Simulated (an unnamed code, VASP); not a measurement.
**MgF2 in VASP and in the unnamed code**

```
CELL_PARAMETERS angstrom
3.24485 0.00000 0.00000
0.00000 1.41536 3.49563
0.00000 -1.41536 3.49563
ATOMIC_POSITIONS crystal
Mg 0.50000 0.98712 0.98712
F 0.50000 0.70012 0.70012
F 0.00000 0.43776 0.43776
```

The cell comes from a database or a generator and needn't be the stable form of this composition.

Alike in both runs: task single point; functional HSE(alpha, omega); k mesh 4 × 5 × 5; occupations fermi-dirac, width 0.05 eV; no spin polarisation.

|  | VASP | unnamed code |
| --- | --- | --- |
| version | VASP 6.6.1 | unnamed code |
| potentials or method | VASP PAW PBE potentials, release 64 (Mg, F) | unnamed-code PAW |
| plane-wave cutoff (eV) | 520 | 420 |
| valence electrons in the cell | 16 | 24 |

The unnamed code gave:

* gap on the k mesh at the Fermi level (eV): 6.97
* least direct gap on the mesh (eV): 7.45
* pressure (GPa): -3.3
* largest component of the traceless stress (GPa): 0.38
* rms of the force components (eV/Å): 0.019

Which values does VASP return?

gap on the k mesh at the Fermi level (eV): 6.90; least direct gap on the mesh (eV): 7.38; pressure (GPa): -3.8; largest component of the traceless stress (GPa): 0.35; rms of the force components (eV/Å): 0.019.

Atom by atom the forces differ by 0.003 eV/Å (rms over components). The two sets of potentials don't hold the same shells in valence.

Caveats: the k mesh is coarse (spacing up to 0.48 Å⁻¹), so the values aren't converged, least of all with exact exchange; the PAW data sets were made with another functional, which shifts forces and pressure a little (VASP); an odd mesh through Γ misses points on the zone boundary, where band edges often lie (VASP); odd divisions of the mesh miss points on the zone boundary, where band edges often lie, so the gap on the mesh can be too wide (unnamed code); the pressure holds a Pulay correction of +0.3 GPa for the finite cutoff (unnamed code); the PAW data sets come from PBE, with cores solved anew for the run's functional, which leaves a small shift of forces and pressure (unnamed code); the thresholds are loose for stress (unnamed code).

How long it took:

|  | VASP | unnamed code |
| --- | --- | --- |
| wall time | not given | 10 s |
| run on | 1 core | 2 threads |
| processor | Intel Xeon Platinum 8488C (Sapphire Rapids) | AMD EPYC 7R13 (Zen 3) |
| GPUs | none | 1 NVIDIA H100 GPU |
| launch command | `mpirun -np 1 vasp_std > vasp.out` | not recorded |

Each run was timed once on a host shared with other jobs, which can slow it. A run may also have computed things that aren't shown. The unnamed code was a development build.
